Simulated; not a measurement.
Runs of the program on LuAs. It takes space group Fm-3m (No. 225, cubic). The conventional cell has a = 5.676 Å, b = 5.676 Å, c = 5.676 Å, α = 90.00°, β = 90.00°, γ = 90.00°. Around Lu (site symmetry m-3m) lie 6 As at 2.84 Å. As (site symmetry m-3m) has 6 Lu at 2.84 Å as nearest neighbours. The cell is a database's computed one.

```csv
task,level,potentials or basis,cell,cutoff (eV),basis error allowed,pressure (GPa)
band structure,PBEsol,"all-electron LAPW, non-relativistic",as given,242,0.001 eV/atom,(a)
band structure,PBEsol,"all-electron LAPW, scalar-relativistic",as given,244,0.001 eV/atom,-2.8
band structure,PBEsol,all-electron PAW datasets made for the crystal,as given,340,-,-2.8
relaxation of cell and atoms,PBEsol,"all-electron LAPW, scalar-relativistic",relaxed to 30 GPa,-,0.001 eV/atom,30.0
band structure,PBEsol,"all-electron LAPW, scalar-relativistic",strain_shear_xy = 0,244,0.001 eV/atom,-2.8
band structure,LDA,"all-electron LAPW, scalar-relativistic",as given,244,0.001 eV/atom,-5.5
relaxation of cell and atoms,PBEsol,"all-electron LAPW, scalar-relativistic",relaxed to 5 GPa,-,0.001 eV/atom,5.0
relaxation of cell and atoms,PBEsol,"all-electron LAPW, scalar-relativistic",relaxed,-,0.001 eV/atom,0.0
```

Alike in all rows: no spin polarisation; k mesh 8 × 8 × 8; smearing fermi-dirac 0.05 eV.

**Question.** Estimate the missing entries.

**Answer.** (a) 1.1.

Caveats: relativity is left out, which matters for the heavier elements (some runs).

The runs don't all hold the same shells in valence.

Wall-clock times with 2 atoms in the input: LDA band structure, 18 s; PBEsol band structure (4 runs), 16 to 23 s each; PBEsol cell relaxation (3 runs), 32 to 43 s each. They ran on one thread of AMD EPYC 7R43 (Zen 3) or Arm Neoverse V2. The times give a sense of scale, and aren't a controlled comparison. The hosts were shared with other jobs. The program was a development build.
